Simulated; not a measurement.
Set up this calculation, as the native input.

```
Task                : relaxation of the atoms
Functional          : RPBE
Potentials or basis : built-in PAW
Cutoff              : 420 eV (not typed: the program's choice for these potentials)
k mesh              : 6 × 6 × 9
Occupations         : gaussian, width 0.1 eV
Spin                : no spin polarisation
```

Crystal: TiO.

```
CELL_PARAMETERS angstrom
4.98909 0.00000 0.00000
-2.49454 4.32068 0.00000
0.00000 0.00000 2.87331
ATOMIC_POSITIONS crystal
Ti 0.99535 0.01047 0.03022
Ti 0.31373 0.65595 0.49455
Ti 0.62127 0.30569 0.49221
O 0.97628 0.34910 0.00899
O 0.36817 0.00792 0.98975
O 0.62301 0.60288 0.98198
```

The cell comes from a database or a generator and needn't be the stable form of this composition.

The cell isn't the ideal one: atoms moved at random, drawn with an rms of 0.15 Å.

These files were run (other wordings do the same):

input.yaml

```yaml
crystal:
  lattice:
    - [4.989087772, 0.0, 0.0]
    - [-2.494543886, 4.3206767523, 0.0]
    - [0.0, 0.0, 2.87331344]
  atoms:
    - { symbol: Ti, position: [-0.004646, 0.010469, 0.030225] }
    - { symbol: Ti, position: [0.31373, 0.655949, 0.49455] }
    - { symbol: Ti, position: [0.621274, 0.305687, 0.492209] }
    - { symbol: O, position: [-0.023725, 0.349101, 0.008988] }
    - { symbol: O, position: [0.368166, 0.007925, -0.010248] }
    - { symbol: O, position: [0.623008, 0.60288, -0.018022] }
hamiltonian:
  xc: rpbe
  pseudopotentials: { kind: paw }
kpoints:
  mp_grid: { grid: [6, 6, 9] }
scf:
  occupations: { method: gaussian, width: 0.1 }
output:
  forces: true
  stress: true
  eigenvalues: true
relax:
  f_tol: 0.01
  max_steps: 40
```

Potentials or basis: built-in PAW.

Run with:

```sh
$ dft run input.yaml --threads 2 --pin off --max-ram 5632MiB --backend cpu --events-out ev --progress --plain --runs-dir out
```

Results of the run:

```yaml
Energy_gained_by_relaxing: 160.6 meV/atom
Ionic_steps: 5
Pressure_after_relaxing: 7.7 GPa
Band_gap_on_the_k_mesh: none (metal or under the smearing width)
```

Caveat: the pressure holds a Pulay correction of +0.5 GPa for the finite cutoff; semilocal functionals often make such compounds metallic where correlation or magnetic order opens a gap, which also shifts bond lengths; the PAW data sets come from PBE, with cores solved anew for the run's functional, which leaves a small shift of forces and pressure; the thresholds are loose for stress.

It took 89 s on 2 threads of Arm Neoverse V1, on a shared host, peak memory 0.53 GiB.
